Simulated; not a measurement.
Starting structure, Si put near a bridge Al-Al site (Al, Fm-3m (No. 225), (1 1 0) face):

```xyz
25
Lattice="5.6324 0.0000 0.0000 0.0000 7.9655 0.0000 0.0000 0.0000 26.0405" Properties=species:S:1:pos:R:3 pbc="T T T"
Al    1.4081    1.9914    8.5000
Al    1.4081    5.9741    8.5000
Al    4.2243    1.9914    8.5000
Al    4.2243    5.9741    8.5000
Al    2.8162    3.9827    9.9081
Al    2.8162    0.0000    9.9081
Al    0.0000    3.9827    9.9081
Al    0.0000    0.0000    9.9081
Al    4.2243    5.9741   11.3162
Al    4.2243    1.9914   11.3162
Al    1.4081    5.9741   11.3162
Al    1.4081    1.9914   11.3162
Al    0.0000    0.0000   12.7372
Al    0.0000    3.9827   12.7372
Al    2.8162    0.0000   12.7372
Al    2.8162    3.9827   12.7372
Al    1.4081    1.9914   14.2110
Al    1.4081    5.9741   14.2110
Al    4.2243    1.9914   14.2110
Al    4.2243    5.9741   14.2110
Al    2.8162    3.9827   15.5387
Al    2.8162    0.0000   15.5387
Al    0.0000    3.9827   15.5387
Al    0.0000    0.0000   15.5387
Si    1.4681    8.0005   17.4387
```

Method: DFT PBE+D3(BJ), scalar-relativistic, plane waves, PAW. Settings: cutoff 420 eV, Γ-centred mesh 5×4×1 on the computed 25-atom cell, Gaussian smearing of 0.10 eV; no spin polarisation. The cell repeats along c with a dipole correction in the vacuum.

Atoms 1, 2, 3, 4, 5, 6, 7, 8, 9, 10, 11, 12 (counted from 1) are held. The cell is fixed. Force threshold 0.02 eV/Å.

```tsv
step	E − E_final (eV)	largest force (eV/Å)
1	1.245	0.852
2	1.173	0.150
3	1.159	0.113
4	1.126	0.213
5	1.044	0.379
6	0.920	0.507
7	0.773	0.567
8	0.619	0.490
9	0.474	0.487
10	0.329	0.420
11	0.210	0.365
12	0.080	0.272
13	0.034	0.243
14	0.003	0.075
15	0.001	0.036
16	0.000	0.002
```

Q: What is the final structure?

A:
```yaml
crystal:
  lattice:
    - [5.63242, 0.00000, 0.00000]
    - [0.00000, 7.96545, 0.00000]
    - [0.00000, 0.00000, 26.04053]
  atoms:
    - { symbol: Al, position: [0.25000, 0.25000, 0.32641] }
    - { symbol: Al, position: [0.25000, 0.75000, 0.32641] }
    - { symbol: Al, position: [0.75000, 0.25000, 0.32641] }
    - { symbol: Al, position: [0.75000, 0.75000, 0.32641] }
    - { symbol: Al, position: [0.50000, 0.50000, 0.38049] }
    - { symbol: Al, position: [0.50000, 0.00000, 0.38049] }
    - { symbol: Al, position: [0.00000, 0.50000, 0.38049] }
    - { symbol: Al, position: [0.00000, 0.00000, 0.38049] }
    - { symbol: Al, position: [0.75000, 0.75000, 0.43456] }
    - { symbol: Al, position: [0.75000, 0.25000, 0.43456] }
    - { symbol: Al, position: [0.25000, 0.75000, 0.43456] }
    - { symbol: Al, position: [0.25000, 0.25000, 0.43456] }
    - { symbol: Al, position: [0.00248, 0.99198, 0.49111] }
    - { symbol: Al, position: [0.00247, 0.50806, 0.49111] }
    - { symbol: Al, position: [0.49752, 0.99198, 0.49111] }
    - { symbol: Al, position: [0.49753, 0.50806, 0.49111] }
    - { symbol: Al, position: [0.25000, 0.25004, 0.54132] }
    - { symbol: Al, position: [0.25001, 0.75005, 0.55756] }
    - { symbol: Al, position: [0.75000, 0.25003, 0.54138] }
    - { symbol: Al, position: [0.75000, 0.75005, 0.55077] }
    - { symbol: Al, position: [0.50457, 0.48618, 0.60094] }
    - { symbol: Al, position: [0.50458, 0.01392, 0.60094] }
    - { symbol: Al, position: [0.99543, 0.48618, 0.60095] }
    - { symbol: Al, position: [0.99542, 0.01392, 0.60094] }
    - { symbol: Si, position: [0.25000, 0.25003, 0.64123] }
```

The end is the local minimum or symmetric point that this start leads to. The slab is only 7.0 Å thick, so the energy isn't converged with thickness.

An atom lies near a switch of its D3 coefficient C6 between reference coordination numbers, so the dispersion energy changes steeply there and can make or shift the minimum.

Cost: 1 run of about 16 core-minutes, on Intel Xeon Platinum 8488C (Sapphire Rapids) (shared hosts).